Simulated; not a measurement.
A run of the program is set up as follows.

input.yaml

```yaml
crystal:
  lattice:
    - [5.8263928781, -2.054648955, 0.0]
    - [5.8263928781, 2.054648955, 0.0]
    - [-1.723233014, 0.0, 4.7713478577]
  atoms:
    - { symbol: In, position: [0.88820325, 0.88820325, 0.04684136] }
    - { symbol: In, position: [0.11179675, 0.11179675, 0.95315864] }
    - { symbol: Se, position: [0.66092759, 0.66092759, 0.66895562] }
    - { symbol: Se, position: [0.33907241, 0.33907241, 0.33104438] }
kpoints:
  mp_grid: { grid: [7, 7, 6] }
  band_path:
    path: [[0.0, 0.5, 0.0], [0.0, 0.0, 0.0], [0.0, 0.0, -0.5]]
    npoints: 12
scf:
  occupations: { method: fermi_dirac, width: 0.05 }
hamiltonian:
  xc: r2scan
  pseudopotentials: { kind: all_electron, lapw: { basis_error: 0.002 } }
output:
  forces: true
  stress: true
  eigenvalues: true
```

Potentials or basis: all-electron LAPW, scalar-relativistic.

The run is started by

```sh
$ dft run input.yaml --threads 2 --pin off --max-ram 6144MiB --backend cpu --events-out ev --progress --plain --runs-dir out
```

Question: Predict the largest force.

Answer: 0.025 eV/Å.

Question: Estimate the band gap along the path.

Answer: 1.89 eV, direct.

Question: What does it give for the band gap on the k mesh?

Answer: 1.51 eV, indirect (least direct gap 1.63 eV).

Question: What does it give for the pressure?

Answer: -0.1 GPa.

Stress tensor (GPa, compression positive):
```
-0.15  0.00  0.01
 0.00 -0.13  0.00
 0.01  0.00 -0.04
```

Caveat: spin-orbit coupling is left out, which moves the levels of the heavy elements. r2SCAN opens gaps a little over a GGA but as a rule still falls short of measured ones.

Run time: a run of the r2SCAN band structure behind this (4 atoms in its input) took 57 s on 2 threads of Arm Neoverse V2, with a peak memory of 0.99 GiB. The host was shared, and the program was a development build.
